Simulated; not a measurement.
## Review of an SCF result for YCo$_{5}$

We look at YCo$_{5}$: a measured crystal structure (space group P6/mmm), with 6 atoms per cell. Source: COD entry 1524434; the sample's temperature and pressure aren't taken into account, and it need not be the stable phase.

All numbers below come from DFT, PBE, PAW, plane waves, scalar-relativistic in a development build ahead of 0.2.0.

```yaml
crystal:
  lattice:
    - [4.94200106, 0.0, 0.0]
    - [-2.47100053, 4.27989847, 0.0]
    - [0.0, 0.0, 3.976]
  atoms:
    - { symbol: Co, position: [0.33333333, 0.66666667, 0.0], spin: 1.95 }
    - { symbol: Co, position: [0.66666667, 0.33333333, 0.0], spin: 1.95 }
    - { symbol: "Y", position: [0.0, 0.0, 0.0] }
    - { symbol: Co, position: [0.5, 0.0, 0.5], spin: -1.95 }
    - { symbol: Co, position: [0.5, 0.5, 0.5], spin: -1.95 }
    - { symbol: Co, position: [0.0, 0.5, 0.5], spin: -1.95 }
magnetization:
  spin_polarized: true
hamiltonian:
  xc: pbe
  pseudopotentials: { kind: paw }
basis:
  ecutwfc: 420
kpoints:
  mp_grid: { grid: [6, 6, 6] }
scf:
  occupations: { method: gaussian, width: 0.1 }
  lower_state_search: "off"
output:
  forces: true
  stress: true
```

Wall time and machine: 33 s on 2 threads of Intel(R) Xeon(R) Platinum 8375C CPU @ 2.90GHz (shared host), peak memory 0.65 GiB.

The end of the output:

```
SCF converged after 40 iterations
Magnetization: -0.7824 μB (47.6088 up, 48.3912 down)
Absolute magnetization: 3.0700 μB (∫|ρ↑−ρ↓|, with the PAW one-centre terms)
Spin contamination: 0.7199 ħ² per cell (⟨S²⟩ above its minimum at these occupations)
Per-site moments (μB) at R_I (Å): [(0.4699, 1.0093), (0.4699, 1.0093), (0.0431, 1.1769), (-0.6362, 1.0093), (-0.6362, 1.0093), (-0.6362, 1.0093)]
Free energy (F): -29479.261797 eV
Harris-Foulkes:  -29479.261797 eV  (|F-HF|=5.37e-8)
Internal energy: -29479.176962 eV  (E = F + TS)
E sigma→0 (E₀):  -29479.219379 eV
Entropy (-TS):   -0.084836 eV (-14.139 meV/atom)
Fermi energy:    15.334882 eV
--- Forces (eV/Å), atoms counted from 1 ---
  atom   1  Co     0.00000000    -0.00000000    -0.00000000
  atom   2  Co     0.00000000     0.00000000     0.00000000
  atom   3  Y      0.00000000    -0.00000000     0.00000000
  atom   4  Co     0.00000000     0.00000000    -0.00000000
  atom   5  Co    -0.00000000    -0.00000000    -0.00000000
  atom   6  Co     0.00000000     0.00000000     0.00000000
--- Stress (GPa, compression-positive) ---
       -8.176338       0.000000      -0.000000
        0.000000      -8.176338      -0.000000
       -0.000000      -0.000000      -7.918935
  P = ⅓ Tr σ = -8.0905 GPa (-80.905 kbar)
```

Site moments are taken inside atomic spheres and don't add up to the total.

**Question.** Would you trust this as the ground state? If a lower solution is known, describe it.

**Answer.** No. A state 136 meV/atom (0.818 eV per cell) lower exists in this cell: ferromagnetic, site moments Co1 1.57, Co2 1.57, Co4 1.61, Co5 1.61, Co6 1.61 μB, total 7.19 μB per cell, no gap on the k-mesh. It was reached from: parallel moments, default search for lower states [Co1 3.00, Co2 3.00, Co4 3.00, Co5 3.00, Co6 3.00 μB]; a moment on one site alone, plain SCF [Co5 3.00 μB]. The wrong state matters: the pressure is -2.3 GPa there against -8.1 GPa here. Signs that this run gave and the runs to the lower state didn't: a negative reading of the dielectric operator (it may be a saddle point). States within about 5 meV/atom are too close for this mesh, smearing and search to settle their order. Orders that need a larger cell or non-collinear spins weren't tried. Sign patterns typed on Co1 Co2 Co4 Co5 Co6: +++++, ++---, +--++, ++++-, 000+0; other orders that fit weren't typed.
